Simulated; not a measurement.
**Band structure of LaS**

```
CELL_PARAMETERS angstrom
0.00000 2.94160 2.94160
2.94160 0.00000 2.94160
2.94160 2.94160 0.00000
ATOMIC_POSITIONS crystal
La 0.00000 0.00000 0.00000
S 0.50000 0.50000 0.50000
```

Atoms are numbered in the order listed.

The cell is the one relaxed in the Materials Project (mp-2350), not relaxed further here; entries there can be hypothetical.

Spin–orbit coupling is left out, though it moves levels of the heavy atoms by tenths of an eV or more.

Theory: DFT, r2SCAN, all-electron LAPW, scalar-relativistic.

Numerical set-up: a Γ-centred 11×11×11 k mesh, Fermi–Dirac smearing of 0.05 eV, basis error target 0.5 meV/atom, no spin polarisation.

Points in fractions of the reciprocal vectors of this cell: Γ (0, 0, 0), X (0.5, 0, 0.5), U (0.625, 0.25, 0.625), K (0.375, 0.375, 0.75), L (0.5, 0.5, 0.5), W (0.5, 0.25, 0.75). The path joins them by straight lines in the order Γ–X–U–K–Γ–L–W–X; legs that retrace an earlier one aren't tabulated. Energies are in eV from the Fermi level.

(1) Is there a gap?

(2) List the levels between -14 and 1 eV at the symmetry points.

Answers

(1) none: with an odd electron count and no spin polarisation the bands can't all be full, a metal in this set-up (spin order or a larger cell could open a gap).

(2) 
Γ: -3.68 (×3), 0.19 (×3)
X: -4.12, -3.74 (×2), -1.88
U: -4.82, -4.44, -4.20, -0.50
K: -4.82, -4.44, -4.20, -0.50
L: -13.23, -6.11, -5.15 (×2)
W: -5.12, -4.17 (×2), 0.50 (×2)

Cost: the run behind this (2 atoms in its input) took 26 s of wall time on one thread (processor not recorded). The program was a development build.
